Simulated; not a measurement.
# Symmetry broken, then relaxed in TaRu

Computed with DFT PBEsol, scalar-relativistic, plane waves, PAW. The runs took a 420 eV cutoff, a Γ-centred 12×12×12 mesh and Gaussian smearing (0.15 eV). Spin–orbit coupling is left out, which can shift energies with elements as heavy as these. No spin polarisation. Energies are free energies at this smearing, counted from the undisturbed cell; pressure is positive in compression.

Zero of the scan (relaxed at this level; it needn't be the usual structure):

```yaml
crystal:
  lattice:
    - [3.13981, 0.00000, 0.00000]
    - [0.00000, 3.13981, 0.00000]
    - [0.00000, 0.00000, 3.13981]
  atoms:
    - { symbol: Ta, position: [0.50000, 0.50000, 0.50000] }
    - { symbol: Ru, position: [0.00000, 0.00000, 0.00000] }
```

The atoms are displaced (Å, in the unstrained cell):

| atom | ux | uy | uz |
| --- | --- | --- | --- |
| Ta1 | -0.060 | 0.106 | -0.140 |
| Ru2 | 0.060 | -0.106 | 0.140 |

Cell and atoms are then relaxed.

Problem. Does the relaxation return to the undisturbed structure?

Solution. No. It ends 32.0 meV/atom below it. The disturbance itself cost 225.9 meV/atom. The final space group reads P4/mmm (tolerance 0.05 Å) and the volume changes by 0.09 %.

Final structure:

```xyz
2
Lattice="3.3873 0.0000 0.0000 0.0000 3.0242 0.0000 0.0000 0.0000 3.0243" Properties=species:S:1:pos:R:3 pbc="T T T"
Ta    1.6937    1.5121    1.5121
Ru    3.3873    0.0000    3.0243
```

The relaxation, step by step (energy from the first step; small jumps at an unchanged geometry come where the plane waves are selected anew for the new cell):

| step | ΔE (meV/atom) | largest force component (eV/Å) | pressure (GPa) |
| --- | --- | --- | --- |
| 1 | 0.0 | 2.159 | 11.91 |
| 2 | -198.5 | 0.282 | 3.22 |
| 3 | -232.8 | 0.224 | -0.80 |
| 4 | -251.7 | 0.039 | 3.58 |
| 5 | -256.8 | 0.042 | -0.69 |
| 6 | -257.5 | 0.002 | 0.12 |
| 7 | -257.5 | 0.000 | 0.00 |
| 8 | -257.9 | 0.000 | 0.04 |
| 9 | -257.9 | 0.000 | 0.01 |
| 10 | -257.9 | 0.000 | 0.01 |

Cost: 3 runs of about 5.9 core-minutes in all, on Oxide Virtual Turin-like Processor (Zen 5) (shared hosts).